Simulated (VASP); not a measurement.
Crystal: FeSb2S4 (Berthierite).

```xyz
28
Lattice="11.4010 0.0000 0.0000 0.0000 3.7580 0.0000 0.0000 0.0000 14.1480" Properties=species:S:1:pos:R:3 pbc="T T T"
Fe    3.6097    0.9395    9.4107
Fe    7.7913    2.8185    4.7373
Fe    9.3102    0.9395   11.8113
Fe    2.0908    2.8185    2.3367
Sb    1.6482    0.9395   13.2574
Sb    9.7528    2.8185    0.8906
Sb    7.3487    0.9395    7.9646
Sb    4.0523    2.8185    6.1834
Sb    0.4419    2.8185    8.6938
Sb   10.9591    0.9395    5.4542
Sb    6.1424    2.8185   12.5282
Sb    5.2586    0.9395    1.6198
S     2.2289    2.8185   10.3252
S     9.1721    0.9395    3.8228
S     7.9294    2.8185   10.8968
S     3.4716    0.9395    3.2512
S     4.8112    0.9395   11.5419
S     6.5898    2.8185    2.6061
S    10.5117    0.9395    9.6801
S     0.8893    2.8185    4.4679
S     2.5493    0.9395    7.1518
S     8.8517    2.8185    6.9962
S     8.2498    0.9395   14.0702
S     3.1512    2.8185    0.0778
S     5.1373    2.8185    8.4237
S     6.2637    0.9395    5.7243
S    10.8378    2.8185   12.7983
S     0.5632    0.9395    1.3497
```

Base run:

| Property | Result |
| --- | --- |
| Program | VASP 6.6.1 |
| Functional | PBEsol |
| Potentials or basis | VASP PAW PBE potentials, release 64 (Fe, Sb, S) |
| Cutoff | 520 eV |
| k mesh | 2 × 6 × 2 |
| Occupations | fermi-dirac, width 0.02 eV |
| Spin | collinear spin, ferromagnetic start |
| Starting moments | [4.0, 4.0, 4.0, 4.0, 0.0, 0.0, 0.0, 0.0, 0.0, 0.0, 0.0, 0.0, 0.0, 0.0, 0.0, 0.0, 0.0, 0.0, 0.0, 0.0, 0.0, 0.0, 0.0, 0.0, 0.0, 0.0, 0.0, 0.0] μB |
| Hubbard terms | Fe d U = 4.0 eV |

Its results: band gap on the k mesh 0.85 eV, indirect (least direct gap 0.99 eV); pressure -0.3 GPa; net moment 16.00 μB per cell; site moments Fe +3.60; Sb +0.02, +0.01; S +0.05, +0.02, +0.03, +0.04 μB; largest force 0.353 eV/Å.

**Question.** The run is repeated on the same cell with these changes: k mesh from 2 × 6 × 2 to 1 × 3 × 1. What comes out?

**Answer.** Band gap on the k mesh 0.99 eV, direct; pressure -0.1 GPa; net moment 16.00 μB per cell; site moments Fe +3.60; Sb +0.02, +0.01; S +0.05, +0.02, +0.03 μB; largest force 0.275 eV/Å.

Caveats: some runs use coarse meshes; the PAW data sets were made with another functional, which shifts forces and pressure a little; spin-orbit coupling is left out, which moves the levels of the heavy elements; only a ferromagnetic start was run, and an antiferromagnetic order may lie lower in energy; an odd mesh through Γ misses points on the zone boundary, where band edges often lie (some runs).

Of two timed runs behind this (inputs of 28 atoms), the shorter took 14 min of wall time and the longer 1.9 h, on one MPI rank of Intel Xeon Platinum 8488C (Sapphire Rapids). Launch command: `mpirun -np 1 vasp_std > vasp.out`. The hosts were shared, so the times are rough.
